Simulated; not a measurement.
**InBi**

Computed with an electronic-structure code (plane waves, PAW, 420 eV cutoff): PBE, scalar-relativistic, no spin polarisation, 8×8×8 k-mesh, Gaussian smearing of 0.05 eV; PAW files: the program's generated set soft_2.

```xyz
4
Lattice="4.9832 0.0000 0.0000 0.0000 4.9832 0.0000 0.0000 0.0000 5.0183" Properties=species:S:1:pos:R:3 pbc="T T T"
In    0.0000    0.0000    0.0000
In    2.4916    2.4916    0.0000
Bi    0.0000    2.4916    1.9747
Bi    2.4916    0.0000    3.0436
```

The chain of runs began from a cell as deposited in COD, expanded in volume. Of that entry: the entry's cell lengths or inner coordinates differ somewhat from later room-temperature determinations.

The run above is the reference. The same cell was run again with other input settings; several of them aren't fit for production, so the rows show the settings' effect and aren't properties of the material.

| keys changed | outcome | ΔE (meV/atom) | P (GPa) | gap on the mesh (eV) | cell moment (μB) | largest force component (eV/Å) | SCF iterations | rough core-seconds | new warnings |
| --- | --- | --- | --- | --- | --- | --- | --- | --- | --- |
| none (reference) | converged | 0.0 | 0.0 | metal | – | 0.001 | – | – | – |
| hamiltonian.pseudopotentials: {"kind": "nc", "accuracy": "standard"}; kpoints.mp_grid.grid: [8, 8, 8] → [5, 5, 5] | converged | – | -1.2 | metal | – | 0.064 | 8 | 2.5 | cutoff below recommended |
| basis.xc_grid: 1; scf.occupations.method: "gaussian" → "cold"; scf.occupations.width: 0.05 → 0.01 | converged | 0.0 | 0.0 | metal | – | 0.017 | 6 | 11 | – |
| scf.n_extra_bands: 4; scf.occupations.method: "gaussian" → "fermi_dirac"; scf.occupations.width: 0.05 → 0.025 | converged | 0.0 | 0.0 | metal | – | 0.000 | 6 | 11 | – |
| basis.xc_grid: 1; scf.mixing.preconditioner: "kerker" | converged | 0.0 | 0.0 | metal | – | 0.001 | 6 | 8 | – |
| scf.algorithm: "direct_min" | converged | 0.0 | 0.0 | metal | – | 0.001 | 6 | 30 | – |

ΔE is the energy with the smearing extrapolated to zero. It is left out where the change alters the Hamiltonian or the spin treatment. The varied runs start from atomic densities (corrected by the program's trained start where that serves), with the default search for lower states unless a row changes it.

(1) What happens with these changes: hamiltonian.pseudopotentials: {"kind": "paw", "source": "jth"}; scf.lower_state_search: "standard"?

Answer:

(1) outcome converged, P (GPa) 0.0, gap on the mesh (eV) metal, largest force component (eV/Å) 0.005, SCF iterations 9, rough core-seconds 13, new warnings cutoff below recommended; radial quadrature taken.

Changing scf.algorithm only steers the path to self-consistency, so the energy stays within 0.5 meV/atom.

Other pseudopotential files need their own cutoff; where it is too low, pressure and moments show the cutoff and not the files.

3 further runs (cut off, refused for memory, with changed atoms or starts, or in doubt) are left out.

Of the reference: Spin–orbit coupling, which matters for such heavy elements, is left out. The relaxed cell is 4 % larger in volume than the cell of this structure in the Crystallography Open Database (29.88 Å³/atom, 1963).

Hardware for the timed runs behind this: 4 threads of Intel Xeon 6975P-C (Granite Rapids). The hosts were shared, and the program was a development build.
